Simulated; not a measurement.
OsO₂

Method: PBE+U (U_eff = 2 eV on Os 5d), scalar-relativistic; collinear spin; PAW, 420 eV, 6×6×8 k-mesh, Gaussian smearing of 0.05 eV; PAW files: the program's generated set soft_2.

```xyz
6
Lattice="4.5452 0.0000 0.0000 0.0000 4.5452 0.0000 0.0000 0.0000 3.2018" Properties=species:S:1:pos:R:3 pbc="T T T"
Os    0.0000    0.0000    0.0000
Os    2.2726    2.2726    1.6009
O     1.3897    1.3897    0.0000
O     0.8829    3.6623    1.6009
O     3.1555    3.1555    0.0000
O     3.6623    0.8829    1.6009
```

The chain of runs began from a cell as deposited in COD, expanded in volume.

Magnetic state: antiferromagnetic, site spin moments Os -0.66, 0.66 μB.

The cell is relaxed to zero pressure at this level.

The cell has space group P4_2/mnm (read at 0.01 Å). In it the stress is -0.03, -0.03, 0.00, 0.00, 0.00, 0.00 GPa and the largest force component 0.002 eV/Å. Each change below starts from this cell, without further relaxation. Stress is in GPa, positive in compression, in the order xx, yy, zz, yz, xz, xy; energies are counted from the cell above and are free energies with the smearing's entropy, which match forces and stress in a metal.

Problem. One atom was moved along a Cartesian axis, and these forces appeared. Which atom, and about how far?
```
atom  Fx (eV/Å)      Fy     Fz
 Os1      0.105   0.000  0.000
 Os2     -0.645  -0.061  0.000
  O3      0.155   0.078  0.000
  O4      0.109  -0.049  0.000
  O5      0.162   0.087  0.000
  O6      0.115  -0.055  0.000
```

Solution. Atom 2 (Os) is moved by 0.02 Å along x; the energy changes by 6.5 meV per cell.

Problem. All atoms and the cell are disturbed at random:
```xyz
6
Lattice="4.5686 0.0156 -0.0012 0.0156 4.5480 -0.0009 -0.0008 -0.0007 3.2319" Properties=species:S:1:pos:R:3 pbc="T T T"
Os    0.0225    0.0577   -0.0688
Os    2.1690    2.2859    1.6383
O     1.5399    1.3911    0.0372
O     0.8739    3.5312    1.5945
O     3.0775    3.1951   -0.0547
O     3.7765    0.9471    1.6960
```
Give the energy change, the stress and the forces.

Solution. 983.9 meV per cell; stress 1.99, 2.71, 1.91, -1.56, 5.03, -6.83 GPa. Spin moments: Os -0.62, 0.51; O -0.07 μB.
```tsv
atom	Fx (eV/Å)	Fy	Fz
Os1	0.343	-2.251	2.448
Os2	5.448	-0.096	-0.094
O3	-2.488	-1.976	-0.604
O4	-2.466	2.860	-0.175
O5	0.428	0.515	0.841
O6	-1.265	0.947	-2.416
```

1 further change ended in another electronic state and is left out.

Open d and f shells can converge to several self-consistent states; this is the one that the run reached. For elements this heavy, spin–orbit coupling would shift levels and gaps; it isn't included here. Site moments are of spin, integrated over atomic spheres.

Time and hardware: 3 timed runs behind this (inputs of 6 atoms) took 13 to 33 s of wall time each, on 4 threads of Arm Neoverse V2. Launch command: `dft run input.yaml --threads 4 --pin off --max-ram 7168MiB --backend cpu --events-out ev --progress --plain --runs-dir out`. The hosts were shared, so the times are rough. The program was a development build.
